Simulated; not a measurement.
Starting structure, Ti put at a bridge In-In site (InSb, F-43m (No. 216), (1 0 0) face):

```yaml
crystal:
  lattice:
    - [4.63519, 0.00000, 0.00000]
    - [0.00000, 4.63519, 0.00000]
    - [0.00000, 0.00000, 27.19394]
  atoms:
    - { symbol: Sb, position: [0.00000, 0.50000, 0.31257] }
    - { symbol: In, position: [0.50000, 0.50000, 0.37283] }
    - { symbol: Sb, position: [0.50000, 0.00000, 0.43310] }
    - { symbol: In, position: [0.00000, 0.00000, 0.49225] }
    - { symbol: Sb, position: [0.00000, 0.50000, 0.55400] }
    - { symbol: In, position: [0.50000, 0.50000, 0.61714] }
    - { symbol: Ti, position: [0.50000, 0.00000, 0.68848] }
```

Level of theory: DFT r2SCAN, scalar-relativistic, plane waves, PAW. Cutoff 500 eV; k points 6×6×1 on the computed 7-atom cell (Γ-centred); Gaussian smearing, width 0.10 eV; collinear spin from starting moments 0 0 0 0 0 0 2 μB. The cell repeats along c with a dipole correction in the vacuum.

Atoms 1, 2, 3 (counted from 1) are held. The cell is fixed. Force threshold 0.03 eV/Å.

| step | E − E_final (eV) | largest force (eV/Å) |
| --- | --- | --- |
| 1 | 0.044 | 0.342 |
| 2 | 0.022 | 0.476 |
| 3 | 0.000 | 0.038 |
| 4 | 0.000 | 0.004 |

(1) What is the final structure?

The end is the local minimum or symmetric point that this start leads to.

The state reached may not be the lowest one. Spin-orbit coupling is left out, which matters for the bands of heavy elements.

## Answers

(1)
```
CELL_PARAMETERS angstrom
4.63519 0.00000 0.00000
0.00000 4.63519 0.00000
0.00000 0.00000 27.19394
ATOMIC_POSITIONS crystal
Sb 0.00000 0.50000 0.31257
In 0.50000 0.50000 0.37283
Sb 0.50000 0.00000 0.43310
In 0.00000 0.00000 0.49242
Sb 0.00000 0.50000 0.55421
In 0.50000 0.50000 0.61447
Ti 0.50000 0.00000 0.67967
```

Cost: 1 run of about 28 core-minutes, on Arm Neoverse V1 (shared hosts).